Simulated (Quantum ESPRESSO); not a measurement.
# ZrB (Fm-3m) in Quantum ESPRESSO: reference runs

Aim: a first look at ZrB with PBE, on the cell as given and on a disturbed one.

All numbers are computed with Quantum ESPRESSO 7.5; they aren't measurements. Logs are shortened: lines on timing, memory, paths and dates and some standing lists are left out, and cuts for length are marked.

## Step 1: The crystal as given

The structure is cubic, space group Fm-3m (No. 225). The conventional cell has a = 4.650 Å, b = 4.650 Å, c = 4.650 Å, α = 90.00°, β = 90.00°, γ = 90.00°. Zr (site symmetry m-3m) has 6 B at 2.33 Å as nearest neighbours. Around B (site symmetry m-3m) lie 6 Zr at 2.33 Å.

## Step 2: Single point, PBE

pw.in reads:

```
&CONTROL
  calculation = 'scf'
  prefix = 'pwscf'
  outdir = './tmp'
  pseudo_dir = './pseudo'
  tprnfor = .true.
  tstress = .true.
  disk_io = 'low'
/
&SYSTEM
  ibrav = 0
  nat = 2
  ntyp = 2
  ecutwfc = 55
  ecutrho = 440
  nbnd = 13
  occupations = 'smearing'
  smearing = 'fd'
  degauss = 0.00367493
/
&ELECTRONS
  conv_thr = 4d-10
  electron_maxstep = 120
  mixing_beta = 0.5
/
ATOMIC_SPECIES
Zr    91.2240 Zr_pbe_v1.uspp.F.UPF
B     10.8100 b_pbe_v1.4.uspp.F.UPF
CELL_PARAMETERS angstrom
   0.0000000000    2.3250000000    2.3250000000
   2.3250000000    0.0000000000    2.3250000000
   2.3250000000    2.3250000000    0.0000000000
ATOMIC_POSITIONS crystal
Zr     0.0000000000    0.0000000000    0.0000000000
B      0.5000000000    0.5000000000    0.5000000000
K_POINTS automatic
10 10 10 0 0 0
```

pp_density.in reads:

```
&INPUTPP
  prefix = 'pwscf'
  outdir = './tmp'
  filplot = 'density.dat'
  plot_num = 0
/
&PLOT
  nfile = 1
  filepp(1) = 'density.dat'
  iflag = 3
  output_format = 6
  fileout = 'density.cube'
/
```

pp_potential.in reads:

```
&INPUTPP
  prefix = 'pwscf'
  outdir = './tmp'
  filplot = 'potential.dat'
  plot_num = 11
/
&PLOT
  nfile = 1
  filepp(1) = 'potential.dat'
  iflag = 3
  output_format = 6
  fileout = 'potential.cube'
/
```

Potentials or basis: SSSP 1.3 efficiency PBE.

On the command line:

```
OMP_NUM_THREADS=1 pw.x -in pw.in > pw.out
OMP_NUM_THREADS=1 pp.x -in pp_density.in > pp_density.out
OMP_NUM_THREADS=1 pp.x -in pp_potential.in > pp_potential.out
```

pw.out:

```text
This program is part of the open-source Quantum ESPRESSO suite
     for quantum simulation of materials; please cite
         "P. Giannozzi et al., J. Phys.:Condens. Matter 21 395502 (2009);
         "P. Giannozzi et al., J. Phys.:Condens. Matter 29 465901 (2017);
         "P. Giannozzi et al., J. Chem. Phys. 152 154105 (2020);
     in publications or presentations arising from this work. More details at

     Message from routine setup:
     using ibrav=0 with symmetry is DISCOURAGED, use correct ibrav instead

     G-vector sticks info
     --------------------
     sticks:   dense  smooth     PW     G-vecs:    dense   smooth      PW
     Sum        1159     583    187                26469     9377    1687

     Using Slab Decomposition

     bravais-lattice index     =            0
     lattice parameter (alat)  =       6.2135  a.u.
     unit-cell volume          =     169.6272 (a.u.)^3
     number of atoms/cell      =            2
     number of atomic types    =            2
     number of electrons       =        15.00
     number of Kohn-Sham states=           13
     kinetic-energy cutoff     =      55.0000  Ry
     charge density cutoff     =     440.0000  Ry
     scf convergence threshold =      4.0E-10
     mixing beta               =       0.5000
     number of iterations used =            8  plain     mixing
     Exchange-correlation=  SLA  PW   PBX  PBC
                           (   1   4   3   4   0   0   0)

     celldm(1)=   6.213507  celldm(2)=   0.000000  celldm(3)=   0.000000
     celldm(4)=   0.000000  celldm(5)=   0.000000  celldm(6)=   0.000000

     crystal axes: (cart. coord. in units of alat)
               a(1) = (   0.000000   0.707107   0.707107 )
               a(2) = (   0.707107   0.000000   0.707107 )
               a(3) = (   0.707107   0.707107   0.000000 )

     reciprocal axes: (cart. coord. in units 2 pi/alat)
               b(1) = ( -0.707107  0.707107  0.707107 )
               b(2) = (  0.707107 -0.707107  0.707107 )
               b(3) = (  0.707107  0.707107 -0.707107 )

     PseudoPot. # 1 for Zr read from file:
     Zr_pbe_v1.uspp.F.UPF
     Pseudo is Ultrasoft + core correction, Zval = 12.0
     Generated by new atomic code, or converted to UPF format
     Using radial grid of  887 points,  6 beta functions with:
                l(1) =   0
                l(2) =   0
                l(3) =   1
                l(4) =   1
                l(5) =   2
                l(6) =   2
     Q(r) pseudized with  6 coefficients,  rinner =    1.200   1.200   1.200
                                                       1.200   1.200

     PseudoPot. # 2 for B  read from file:
     b_pbe_v1.4.uspp.F.UPF
     Pseudo is Ultrasoft + core correction, Zval =  3.0
     Generated by new atomic code, or converted to UPF format
     Using radial grid of  781 points,  4 beta functions with:
                l(1) =   0
                l(2) =   0
                l(3) =   1
                l(4) =   1
     Q(r) pseudized with  8 coefficients,  rinner =    1.100   1.100   1.100

     atomic species   valence    mass     pseudopotential
     Zr               12.00    91.22400     Zr( 1.00)
     B                 3.00    10.81000     B ( 1.00)

     48 Sym. Ops., with inversion, found

   Cartesian axes

     site n.     atom                  positions (alat units)
         1        Zr     tau(   1) = (   0.0000000   0.0000000   0.0000000  )
         2        B      tau(   2) = (   0.7071068   0.7071068   0.7071068  )

     number of k points=    47  Fermi-Dirac smearing, width (Ry)=  0.0037
                       cart. coord. in units 2pi/alat
        k(    1) = (   0.0000000   0.0000000   0.0000000), wk =   0.0020000
        k(    2) = (   0.0707107   0.0707107  -0.0707107), wk =   0.0160000
        k(    3) = (   0.1414214   0.1414214  -0.1414214), wk =   0.0160000
        k(    4) = (   0.2121320   0.2121320  -0.2121320), wk =   0.0160000
        k(    5) = (   0.2828427   0.2828427  -0.2828427), wk =   0.0160000
        k(    6) = (  -0.3535534  -0.3535534   0.3535534), wk =   0.0080000
[... 39 lines left out ...]
        k(   46) = (  -0.0707107  -0.3535534   0.6363961), wk =   0.0480000
        k(   47) = (  -0.7071068   0.2828427   0.0000000), wk =   0.0240000

     Dense  grid:    26469 G-vectors     FFT dimensions: (  45,  45,  45)

     Smooth grid:     9377 G-vectors     FFT dimensions: (  30,  30,  30)

     Initial potential from superposition of free atoms

     starting charge      14.9976, renormalised to      15.0000

     negative rho (up, down):  6.020E-02 0.000E+00
     Starting wfcs are   17 randomized atomic wfcs

     Self-consistent Calculation

     iteration #  1     ecut=    55.00 Ry     beta= 0.50
     Davidson diagonalization with overlap
     ethr =  1.00E-02,  avg # of iterations =  2.8

     negative rho (up, down):  6.154E-02 0.000E+00

     total energy              =    -105.51819237 Ry
     estimated scf accuracy    <       0.18957104 Ry

     iteration #  2     ecut=    55.00 Ry     beta= 0.50
     Davidson diagonalization with overlap
     ethr =  1.26E-03,  avg # of iterations =  2.0

     negative rho (up, down):  6.220E-02 0.000E+00

     total energy              =    -105.57119683 Ry
     estimated scf accuracy    <       0.01403354 Ry

     iteration #  3     ecut=    55.00 Ry     beta= 0.50
     Davidson diagonalization with overlap
     ethr =  9.36E-05,  avg # of iterations =  2.2

     negative rho (up, down):  6.293E-02 0.000E+00

     total energy              =    -105.57364041 Ry
     estimated scf accuracy    <       0.00040158 Ry

     iteration #  4     ecut=    55.00 Ry     beta= 0.50
     Davidson diagonalization with overlap
     ethr =  2.68E-06,  avg # of iterations =  3.1

     negative rho (up, down):  6.296E-02 0.000E+00

     total energy              =    -105.57368155 Ry
     estimated scf accuracy    <       0.00004692 Ry

     iteration #  5     ecut=    55.00 Ry     beta= 0.50
     Davidson diagonalization with overlap
     ethr =  3.13E-07,  avg # of iterations =  1.8

     negative rho (up, down):  6.293E-02 0.000E+00

     total energy              =    -105.57368883 Ry
     estimated scf accuracy    <       0.00000071 Ry
[... 10 lines left out ...]
     iteration #  7     ecut=    55.00 Ry     beta= 0.50
     Davidson diagonalization with overlap
     ethr =  6.86E-10,  avg # of iterations =  1.4

     negative rho (up, down):  6.293E-02 0.000E+00

     total energy              =    -105.57368932 Ry
     estimated scf accuracy    <       0.00000003 Ry

     iteration #  8     ecut=    55.00 Ry     beta= 0.50
     Davidson diagonalization with overlap
     ethr =  1.99E-10,  avg # of iterations =  2.0

     negative rho (up, down):  6.293E-02 0.000E+00

     total energy              =    -105.57368932 Ry
     estimated scf accuracy    <          8.5E-10 Ry

     iteration #  9     ecut=    55.00 Ry     beta= 0.50
     Davidson diagonalization with overlap
     ethr =  5.66E-12,  avg # of iterations =  2.5

     negative rho (up, down):  6.293E-02 0.000E+00

     total energy              =    -105.57368932 Ry
     estimated scf accuracy    <          4.6E-10 Ry

     iteration # 10     ecut=    55.00 Ry     beta= 0.50
     Davidson diagonalization with overlap
     ethr =  3.07E-12,  avg # of iterations =  2.0

     negative rho (up, down):  6.293E-02 0.000E+00

     End of self-consistent calculation

          k = 0.0000 0.0000 0.0000 (  1211 PWs)   bands (ev):

   -32.0896  -9.8355  -9.8355  -9.8355   6.3642  16.6191  16.6191  16.6191
    18.3957  18.3957  18.4958  18.4958  18.4958

          k = 0.0707 0.0707-0.0707 (  1191 PWs)   bands (ev):

   -32.0782  -9.9335  -9.8446  -9.8446   6.6364  15.8471  16.3129  16.3129
    17.2899  17.2899  18.8730  20.4453  20.4453

          k = 0.1414 0.1414-0.1414 (  1173 PWs)   bands (ev):

   -32.0484 -10.1823  -9.8682  -9.8682   7.3852  14.4964  15.0955  15.0955
    17.8062  17.8062  19.3495  22.6960  22.6960

          k = 0.2121 0.2121-0.2121 (  1164 PWs)   bands (ev):

   -32.0112 -10.4759  -9.8970  -9.8970   8.4393  13.1677  14.0986  14.0986
    18.8206  18.8206  19.9198  25.0056  25.0056

          k = 0.2828 0.2828-0.2828 (  1161 PWs)   bands (ev):

   -31.9809 -10.7034  -9.9202  -9.9202   9.5943  11.9705  13.4842  13.4842
    19.9223  19.9223  20.8831  24.6538  27.0168

          k =-0.3536-0.3536 0.3536 (  1170 PWs)   bands (ev):

   -31.9693 -10.7882  -9.9290  -9.9290  10.5005  11.0771  13.2774  13.2774
    20.4662  20.4662  22.0618  22.9481  28.0726

          k = 0.1414-0.0000 0.0000 (  1195 PWs)   bands (ev):

   -32.0744  -9.9261  -9.8676  -9.8676   6.7218  15.7029  16.1809  16.3383
    16.3383  18.5367  19.2689  19.2689  21.3801

          k = 0.2121 0.0707-0.0707 (  1175 PWs)   bands (ev):

   -32.0507 -10.1112  -9.9025  -9.8836   7.2942  14.4182  15.1851  15.7710
    16.8119  18.4495  19.8336  21.0210  23.1422

          k = 0.2828 0.1414-0.1414 (  1175 PWs)   bands (ev):

   -32.0160 -10.3816  -9.9356  -9.9124   8.2145  13.2335  14.2406  14.7900
    17.6166  19.2061  20.3502  23.1340  25.2103

          k = 0.3536 0.2121-0.2121 (  1162 PWs)   bands (ev):
[... 74 lines left out ...]
          k =-0.1414-0.5657 0.5657 (  1166 PWs)   bands (ev):

   -31.9428 -10.5971 -10.2269 -10.0858   8.9120  12.9240  13.8476  15.2373
    17.5506  21.0515  21.8298  23.0125  25.9013

          k =-0.0707-0.4950 0.4950 (  1162 PWs)   bands (ev):

   -31.9380 -10.5571 -10.3526 -10.0485   9.3807  12.4614  13.8514  14.4956
    18.4742  20.4809  21.8513  24.8216  24.9369

          k =-0.0000-0.4243 0.4243 (  1165 PWs)   bands (ev):

   -31.9481 -10.5181 -10.3595  -9.9894   9.8259  11.9043  13.7354  13.9707
    19.6294  19.8454  21.8660  23.6401  26.8742

          k = 0.5657-0.0000 0.0000 (  1162 PWs)   bands (ev):

   -31.9443 -10.6176 -10.1352 -10.1352   8.3362  13.6879  13.7799  16.9176
    16.9176  19.9629  21.8840  21.8840  26.4064

          k =-0.0707-0.6364 0.6364 (  1162 PWs)   bands (ev):

   -31.9326 -10.6524 -10.1978 -10.1442   8.3849  13.5631  14.1004  16.4674
    17.1879  20.9446  21.6609  21.7540  25.6141

          k = 0.0000-0.5657 0.5657 (  1152 PWs)   bands (ev):

   -31.9302 -10.5969 -10.3158 -10.1113   8.7511  13.2413  14.0884  15.4499
    17.5184  21.0472  21.8969  22.9216  24.9834

          k =-0.7071 0.0000 0.0000 (  1162 PWs)   bands (ev):

   -31.9287 -10.6919 -10.1663 -10.1663   8.1962  13.5740  14.3848  17.2265
    17.2265  20.1698  21.6288  21.6288  25.3616

          k = 0.2828 0.1414 0.0000 (  1166 PWs)   bands (ev):

   -32.0246 -10.2628  -9.9906  -9.8977   7.9286  13.4853  14.6407  15.1355
    17.0704  19.2741  20.6292  21.6103  24.7816

          k = 0.3536 0.2121-0.0707 (  1176 PWs)   bands (ev):

   -31.9920 -10.4657 -10.0636  -9.9279   8.8058  12.6125  14.0058  14.4185
    17.8238  20.1688  21.1718  22.9969  26.1310

          k =-0.2828-0.4243 0.5657 (  1162 PWs)   bands (ev):

   -31.9655 -10.6336 -10.0999  -9.9657   9.7012  11.7826  13.6912  13.9484
    18.8263  20.5882  21.5522  24.5941  25.3728

          k =-0.2121-0.3536 0.4950 (  1168 PWs)   bands (ev):

   -31.9553 -10.6976 -10.1091  -9.9837  10.2304  11.2792  13.6791  13.7332
    19.8195  20.1028  21.6105  24.9965  26.2496

          k = 0.4243 0.1414-0.0000 (  1164 PWs)   bands (ev):

   -31.9795 -10.4619 -10.0990 -10.0133   8.6724  12.6988  14.0829  15.3061
    17.1307  20.2992  21.7428  22.2354  26.0553

          k =-0.2121-0.4950 0.6364 (  1169 PWs)   bands (ev):

   -31.9554 -10.5636 -10.1863 -10.0473   9.1357  12.5450  13.7812  14.7019
    17.9392  20.9772  21.7808  22.9575  26.1326

          k =-0.1414-0.4243 0.5657 (  1171 PWs)   bands (ev):

   -31.9428 -10.5988 -10.2610 -10.0540   9.5390  12.2334  13.7845  14.2641
    18.8710  20.4200  21.6707  24.5801  25.5331

          k =-0.0707-0.3536 0.4950 (  1171 PWs)   bands (ev):

   -31.9467 -10.5682 -10.2918 -10.0197   9.7359  12.0074  13.7370  14.0435
    19.4434  20.0438  21.6837  24.0343  26.2309

          k = 0.0000-0.2828 0.4243 (  1165 PWs)   bands (ev):

   -31.9655 -10.5216 -10.2168  -9.9676   9.4477  12.1567  13.7844  14.0511
    18.5161  20.9468  21.6589  22.8391  26.2524

          k =-0.1414-0.5657 0.7071 (  1171 PWs)   bands (ev):

   -31.9428 -10.5971 -10.1857 -10.1246   8.6302  13.4652  13.6895  15.6436
    17.5046  21.0479  21.8714  21.8968  26.1757

          k =-0.0707-0.4950 0.6364 (  1169 PWs)   bands (ev):

   -31.9326 -10.5786 -10.2958 -10.1307   8.8940  13.2856  13.8777  14.8751
    18.1520  21.0009  21.7426  22.8151  25.2973

          k = 0.0000-0.4243 0.5657 (  1161 PWs)   bands (ev):

   -31.9341 -10.4727 -10.4375 -10.0862   9.3249  12.7343  13.8213  14.3754
    18.8678  20.2443  21.9096  23.9764  25.0044

          k =-0.7071 0.1414 0.0000 (  1164 PWs)   bands (ev):

   -31.9287 -10.6437 -10.2185 -10.1704   8.4785  13.5453  14.2196  15.7072
    17.7753  21.4524  21.5308  21.6330  25.2338

          k =-0.1414-0.4243 0.7071 (  1175 PWs)   bands (ev):

   -31.9389 -10.5359 -10.3157 -10.1004   9.2703  12.8491  13.6500  14.3749
    18.8623  20.5588  21.8585  22.9775  25.8027

          k =-0.0707-0.3536 0.6364 (  1166 PWs)   bands (ev):

   -31.9326 -10.4928 -10.3885 -10.1303   9.3217  12.9433  13.7429  14.1765
    19.6402  19.8266  21.7096  23.6473  24.9902

          k =-0.7071 0.2828 0.0000 (  1164 PWs)   bands (ev):

   -31.9287 -10.5155 -10.3531 -10.1772   9.0654  13.6090  13.8748  13.9978
    19.1156  20.5924  21.6398  22.8482  24.8958

     the Fermi energy is    14.6841 ev

!    total energy              =    -105.57368932 Ry
     estimated scf accuracy    <          3.0E-12 Ry
     smearing contrib. (-TS)   =      -0.00064122 Ry
     internal energy E=F+TS    =    -105.57304810 Ry

     The total energy is F=E-TS. E is the sum of the following terms:
     one-electron contribution =      -8.24044035 Ry
     hartree contribution      =      12.38896069 Ry
     xc contribution           =     -20.96265607 Ry
     ewald contribution        =     -88.75891237 Ry

     convergence has been achieved in  10 iterations

     negative rho (up, down):  6.293E-02 0.000E+00

     Forces acting on atoms (cartesian axes, Ry/au):

     atom    1 type  1   force =     0.00000000    0.00000000    0.00000000
     atom    2 type  2   force =     0.00000000   -0.00000000   -0.00000000

     Total force =     0.000000     Total SCF correction =     0.000000

     Computing stress (Cartesian axis) and pressure

     negative rho (up, down):  6.293E-02 0.000E+00
          total   stress  (Ry/bohr**3)                   (kbar)     P=      343.43
   0.00233461  -0.00000000   0.00000000          343.43       -0.00        0.00
   0.00000000   0.00233461  -0.00000000            0.00      343.43       -0.00
  -0.00000000  -0.00000000   0.00233461           -0.00       -0.00      343.43

=------------------------------------------------------------------------------=
   JOB DONE.
=------------------------------------------------------------------------------=
```

Wall time 13 s (1 thread of Arm Neoverse V2, shared host); peak memory 0.14 GiB.

What came out:

| Property | Result |
| --- | --- |
| Free energy | -1436.4032 eV |
| Pressure | 34.3 GPa |
| Band gap on the k mesh | none (metal or under the smearing width) |

Levels at points of the mesh, in eV from the Fermi level:
| k point | band 6 | band 7 | band 8 | band 9 | band 10 | band 11 |
| --- | --- | --- | --- | --- | --- | --- |
| (0.00, 0.00, 0.00) | 1.94 | 1.94 | 1.94 | 3.71 | 3.71 | 3.81 |
| (0.00, 0.00, -0.50) | -3.61 | -1.41 | -1.41 | 5.78 | 5.78 | 7.38 |
| (0.00, -0.50, -0.50) | -1.11 | -0.30 | 2.54 | 2.54 | 5.49 | 6.94 |

Caveat: the pressure on the cell as given is tens of GPa.

(Continued in part 2 of 2.)
